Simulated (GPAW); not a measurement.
# NbIr (P4/mmm) in GPAW: single point with PBE

Aim: the single point of NbIr with PBE.

Program: GPAW 26.7.0. These are calculated values, not measurements. Logs are shortened: lines on timing, memory, paths and dates and some standing lists are left out, and cuts for length are marked. The log counts tension as positive stress, the text compression.

## 1. The structure

Symmetry: P4/mmm, No. 123, tetragonal system. The conventional cell has a = 2.850 Å, b = 2.850 Å, c = 3.861 Å, α = 90.00°, β = 90.00°, γ = 90.00°. Ir (site symmetry 4/mmm) is surrounded by 8 Nb at 2.79 Å and 4 Ir at 2.85 Å. Nb (site symmetry 4/mmm) has 8 Ir at 2.79 Å and 4 Nb at 2.85 Å as nearest neighbours.

## 2. Single point, PBE

run.py reads:

```python
from ase import Atoms
from ase.dft.bandgap import bandgap
from ase.io import write
from ase.units import GPa
from gpaw import GPAW, PW

atoms = Atoms(['Ir', 'Nb'],
              cell=[[2.850347435, 0.0, 0.0],
                    [0.0, 2.850347435, 0.0],
                    [0.0, 0.0, 3.861]],
              scaled_positions=[[0.0, 0.0, 0.0],
                                [0.5, 0.5, 0.5]],
              pbc=True)

calc = GPAW(mode=PW(500),
            xc='PBE',
            kpts={'size': (8, 8, 6), 'gamma': True},
            occupations={'name': 'fermi-dirac', 'width': 0.05},
            nbands=27,
            maxiter=120,
            txt='gpaw.txt')
atoms.calc = calc
energy = atoms.get_potential_energy()
forces = atoms.get_forces()
stress = atoms.get_stress()
calc.write('gs.gpw')
write('result.traj', atoms)
print(f'Energy: {energy:.6f} eV')
print('Forces (eV/A):')
print(forces.round(4))
print('Stress (GPa):', (stress / GPa).round(3))
print('Fermi level:', round(calc.get_fermi_level(), 4), 'eV')
print(f'Gap: {bandgap(calc)[0]:.4f} eV, direct: {bandgap(calc, direct=True)[0]:.4f} eV')
```

Potentials or basis: GPAW PAW data sets (gpaw-data 1.2.1), pw.

Command:

```
OMP_NUM_THREADS=1 python run.py
```

gpaw.txt:

```text
__  _  _
 | _ |_)|_||  |
 |__||  | ||/\| - 26.7.0

Input parameters:
  mode=PW(ecut=500.0),
  kpts=MonkhorstPack(size=(8, 8, 6), gamma=True),
  maxiter=120,
  nbands=27,
  occupations=Occupations(name='fermi-dirac', width=0.05),
  xc=XC(name='PBE')

Diagonalizing LCAO Hamiltonian
Converting LCAO to pw mode
   .------.
  /|      |
 * |      |
 | |  Nb  |
 | |      |
 | .------.
 |/      /
 Ir-----*

Atoms  # Å, Bohr magnetons
|   | symbol |        x |        y |        z |    initial magnetic moments |
|---|--------|----------|----------|----------|-----------------------------|
| 0 |     Ir | 0.000000 | 0.000000 | 0.000000 | ( 0.0000,  0.0000,  0.0000) |
| 1 |     Nb | 1.425174 | 1.425174 | 1.930500 | ( 0.0000,  0.0000,  0.0000) |

Unit cell  # Å
| periodic |        x |        y |        z |  lengths |    angles |
|----------|----------|----------|----------|----------|-----------|
|      yes | 2.850347 | 0.000000 | 0.000000 | 2.850347 | 90.000000 |
|      yes | 0.000000 | 2.850347 | 0.000000 | 2.850347 | 90.000000 |
|      yes | 0.000000 | 0.000000 | 3.861000 | 3.861000 | 90.000000 |

Number of symmetries: 16
Symmetry operations  # r_c * U_cc + t_c -> r_c
|    | kind |            matrix            |
|----|------|------------------------------|
|  0 |  E   |  1, 0, 0,  0, 1, 0,  0, 0, 1 |
|  1 |  σ   |  1, 0, 0,  0, 1, 0,  0, 0,-1 |
|  2 |  σ   |  1, 0, 0,  0,-1, 0,  0, 0, 1 |
|  3 |  C2  |  1, 0, 0,  0,-1, 0,  0, 0,-1 |
|  4 |  σ   |  0, 1, 0,  1, 0, 0,  0, 0, 1 |
|  5 |  C2  |  0, 1, 0,  1, 0, 0,  0, 0,-1 |
|  6 |  C4  |  0, 1, 0, -1, 0, 0,  0, 0, 1 |
|  7 |  S4  |  0, 1, 0, -1, 0, 0,  0, 0,-1 |
|  8 |  C4  |  0,-1, 0,  1, 0, 0,  0, 0, 1 |
|  9 |  S4  |  0,-1, 0,  1, 0, 0,  0, 0,-1 |
| 10 |  σ   |  0,-1, 0, -1, 0, 0,  0, 0, 1 |
| 11 |  C2  |  0,-1, 0, -1, 0, 0,  0, 0,-1 |
| 12 |  σ   | -1, 0, 0,  0, 1, 0,  0, 0, 1 |
| 13 |  C2  | -1, 0, 0,  0, 1, 0,  0, 0,-1 |
| 14 |  C2  | -1, 0, 0,  0,-1, 0,  0, 0, 1 |
| 15 |  i   | -1, 0, 0,  0,-1, 0,  0, 0,-1 |

BZ-sampling:
  Number of BZ points: 384
  Number of IBZ points: 60

  Monkhorst-Pack size: [8, 8, 6]
  Monkhorst-Pack shift: [0.0625, 0.0625, 0.08333333333333333]

K-points  # in reciprocal-cell coordinates
|     |                                coordinates |     weight |
|-----|--------------------------------------------|------------|
|   0 | (  0.00000000,   0.00000000,   0.00000000) | 0.00260417 |
|   1 | (  0.00000000,   0.00000000,   0.16666667) | 0.00520833 |
|   2 | (  0.00000000,   0.00000000,   0.33333333) | 0.00520833 |
|   3 | (  0.00000000,   0.00000000,   0.50000000) | 0.00260417 |
|   4 | (  0.12500000,   0.00000000,   0.00000000) | 0.01041667 |
|   5 | (  0.12500000,   0.00000000,   0.16666667) | 0.02083333 |
|   6 | (  0.12500000,   0.00000000,   0.33333333) | 0.02083333 |
|   7 | (  0.12500000,   0.00000000,   0.50000000) | 0.01041667 |
|   8 | (  0.12500000,   0.12500000,   0.00000000) | 0.01041667 |
|   9 | (  0.12500000,   0.12500000,   0.16666667) | 0.02083333 |
| ... |                                            |            |
|  59 | (  0.50000000,   0.50000000,   0.50000000) | 0.00260417 |

Plane wave coefficients: 812
Cutoff: 500.0 eV

Spin-components: 1 (collinear spins)
Bands:           27
Projectors:      12
Spin-degeneracy: 2
Datatype:        complex128

Parallelization:
  kpt:    1
  domain: 1
  band:   1

Density:
  Valence electrons: 28.0
  Components: 1
  Grid points: [15 15 20]
  Charge: 0.0  # |e|

Potential:
  Grid points: [15 15 20]

species:
  Ir:
    name:    Iridium
    Z:       77.0
    valence: 15
    core:    62
    charge:  0.0  # [|e|]
    compensation charges:
      type: gauss
      rc: 0.40  # [Å]
      lmax: 2
    cutoffs:
      filter: 2.40  # [Å]
      core: 2.36  # [Å]
    projectors
    | kind |    occ | energy [eV] | rcut [Å] |
    |------|--------|-------------|----------|
    |   6s |  2.000 |      -6.307 |    1.296 |
    |   5p |  6.000 |     -54.741 |    1.328 |
    |   6p |  0.000 |      -1.224 |    1.328 |
    |   5d |  7.000 |      -7.169 |    1.286 |
    |    s |        |      20.905 |    1.296 |
    |    d |        |      20.043 |    1.286 |

    Using partial waves for Ir as LCAO basis

  Nb:
    name:    Niobium
    Z:       41.0
    valence: 13
    core:    28
    charge:  0.0  # [|e|]
    compensation charges:
      type: gauss
      rc: 0.40  # [Å]
      lmax: 2
    cutoffs:
      filter: 2.35  # [Å]
      core: 1.51  # [Å]
    projectors
    | kind |    occ | energy [eV] | rcut [Å] |
    |------|--------|-------------|----------|
    |   4s |  2.000 |     -58.361 |    1.323 |
    |   5s |  1.000 |      -3.980 |    1.323 |
    |   4p |  6.000 |     -34.526 |    1.323 |
    |   5p |  0.000 |      -1.111 |    1.323 |
    |   4d |  4.000 |      -3.041 |    1.244 |
    |    d |        |      24.171 |    1.244 |

    Using partial waves for Nb as LCAO basis

Reference energy: -588390.997125  # eV

eigensolver:
  PPCG
  Converge bands: occupied
  niter=2

density mixing:
  MSR1-Mixer
  Pratt-step length: 0.05
  Maximum mixing coefficient: 0.75
  Old densities: 10
  SVD Regularization: 0.005
  Good broyden scale: 1.0
  Trust region scale: 1.0
  Backstep threshold: 4.0
  History deletion threshold: 6.0
  Fourier metric: weight=20.0, sigma=0.015

occupation numbers:
  Fermi-Dirac:
    width: 0.0500  # eV

poisson solver:
  ecut: 4000.0  # eV

xc functional:
  name: PBE with 2 nearest neighbor stencil

convergence criteria:
- Maximum [total energy] change in last 3 cyles: 0.0005 eV / valence electron
- Maximum integral of absolute [dens]ity change: 0.0001 electrons / valence electron
- Maximum integral of absolute [eigenst]ate change: 4e-08 eV^2 / valence electron
maximum number of iterations: 120

SCF iterations
|iter     | |      energy | eigst |  dens |
|---------|-|-------------|-------|-------|
|iter:   1| |  -22.183488 | +0.13 |       |
|iter:   2| |  -21.763048 | -2.43 | -1.10 |
|iter:   3| |  -20.833657 | -1.88 | -1.17 |
|iter:   4| |  -20.800236 | -2.61 | -1.61 |
|iter:   5| |  -20.791839 | -3.45 | -1.94 |
|iter:   6| |  -20.799007c| -3.40 | -2.25 |
|iter:   7| |  -20.796231c| -4.44 | -2.44 |
|iter:   8| |  -20.796282c| -5.83 | -3.49 |
|iter:   9| |  -20.796260c| -6.72 | -3.77 |
|iter:  10| |  -20.796261c| -8.15c| -4.84c|

Converged in 10 steps
Energy contributions relative to reference atoms: (reference = -588390.997125)

Energy contributions:
  Kinetic:           6.176477
  Coulomb:         -10.779391
  Zero:             -0.265605
  External:          0.000000
  Xc:              -15.918452
  Entropy:          -0.018577
  Spinorbit:         0.000000
  ----------------------------
  Free energy:     -20.805549
  Extrapolated:    -20.796261

dipole moment: (-10.366876, -10.366876, -14.042676)  # |e|*Ang

Fermi level: 13.191
Eigenvalues  # (at kpt = [0.000, 0.000, 0.000])
| band index |      eig [eV] | occ [0-2] |
|------------|---------------|-----------|
|          0 |       -41.667 |     2.000 |
|        ... |               |           |
|          6 |       -17.267 |     2.000 |
|          7 |         4.794 |     2.000 |
|          8 |         7.350 |     2.000 |
|          9 |         7.772 |     2.000 |
|         10 |        10.985 |     2.000 |
|         11 |        10.985 |     2.000 |
[... 8 lines left out ...]
|         20 |        24.813 |     0.000 |
|         21 |        26.554 |     0.000 |
|        ... |               |           |
|         26 |        34.206 |     0.000 |

No gap
No difference between direct/indirect transitions

Forces  # eV/Ang
|       x |       y |       z |
|---------|---------|---------|
| 0.00000 | 0.00000 | 0.00000 |  # Ir   0
| 0.00000 | 0.00000 | 0.00000 |  # Nb   1

Stress tensor  # eV/Ang^3
|         x |         y |         z |
|-----------|-----------|-----------|
| -0.032838 |  0.000000 |  0.000000 |
|  0.000000 | -0.032838 |  0.000000 |
|  0.000000 |  0.000000 | -0.027281 |

# Writing to gs.gpw (mode='')
```

Wall time 24 s (1 thread of Arm Neoverse V1, shared host); peak memory 0.16 GiB.

Results:

| Quantity | Value |
| --- | --- |
| Free energy | -20.8055 eV |
| Pressure | 5.0 GPa |
| Band gap on the k mesh | none (metal or under the smearing width) |

Levels at points of the mesh, in eV from the Fermi level:
```
           k point  band 10  band 11  band 12  band 13  band 14  band 15  band 16  band 17  band 18  band 19
(0.00, 0.00, 0.00)    -5.42    -2.21    -2.21    -0.92    -0.23     1.54     3.87     4.45     4.51     4.51
(0.00, 0.00, 0.50)    -4.50    -2.47    -1.93    -1.28    -1.28     0.01     0.99     1.80     1.80     3.97
(0.50, 0.00, 0.00)    -3.41    -3.20    -1.79    -1.72    -1.53    -0.97     1.18     2.69     2.83     7.04
(0.50, 0.00, 0.50)    -2.57    -2.54    -2.31    -0.42     0.55     1.29     1.70     3.59     4.39     4.51
(0.50, 0.50, 0.00)    -5.25    -5.25     1.46     2.11     2.93     2.93     4.30     4.33     4.33     5.95
(0.50, 0.50, 0.50)    -3.39    -3.39    -2.10    -2.10    -1.26     1.47     2.53     5.96     6.83    10.37
```

Caveat: the cutoff is short for stress and forces, so pressures can be off by a GPa or more.
